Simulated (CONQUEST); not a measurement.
## TaS2 under changes of volume

One of the cells (18.984 Å³/atom); the others are scaled copies at fixed shape and fractional positions:

```
Ta S
1.0
     3.35000    0.00000    0.00000
     0.00000    5.80237    0.00000
     0.00000    0.00000    5.86000
Ta S
2 4
Direct
  0.00000 0.00000 0.00000
  0.50000 0.50000 0.00000
  0.00000 0.33333 0.25000
  0.50000 0.83333 0.25000
  0.00000 0.66667 0.75000
  0.50000 0.16667 0.75000
```

```yaml
Program: CONQUEST 1.3
Functional: PBEsol
Potentials_or_basis: PseudoDojo NC PBEsol, DZP, grid of 32 × 60 × 60 points
k_mesh: 8 × 5 × 5
Occupations: fermi-dirac, width 0.05 eV
Spin: no spin polarisation
```

```csv
volume (Å³/atom),energy over the lowest point (meV/atom),pressure (GPa),largest force (eV/Å)
17.845,?,?,?
18.225,52.76,12.2,1.954
18.605,28.14,8.7,1.553
18.984,11.37,5.5,1.178
19.364,2.26,2.4,0.839
19.744,0.00,-0.4,0.510
20.123,3.78,-2.7,0.217
```

**Question.** What does the run at 17.845 Å³/atom give?

**Answer.** Energy over the lowest point 86.70 meV/atom; pressure 16.5 GPa; largest force 2.397 eV/Å.

Worked out: A Birch-Murnaghan fit of order 3 (a polynomial in V^(-2/3)) to the other rows has its minimum at 19.69 Å³/atom with B0 = V·E''(V) = 138 GPa and B' = 3.5 at fixed shape and positions, which overstates the stiffness. It gives 86.42 meV/atom at 17.845 Å³/atom, against the run's 86.70, and -dE/dV = 16.2 GPa, against 16.5.

Energies are extrapolated to zero smearing.

Caveats: this functional lacks dispersion, which binds the layers, so the pressure and a relaxed spacing across them are unreliable; the basis of atomic orbitals isn't converged, which shifts pressures, moduli and gaps; forces of over 1 eV/Å show positions far from the minimum, so gaps and moduli don't describe the material at rest (some runs).

Timing: 7 timed runs behind this (PBEsol equation of state) needed 54 to 82 s of wall time each (median 62 s), on one thread of AMD EPYC 9R45 (Zen 5). Launch command: `Conquest`. The hosts were shared with other jobs.
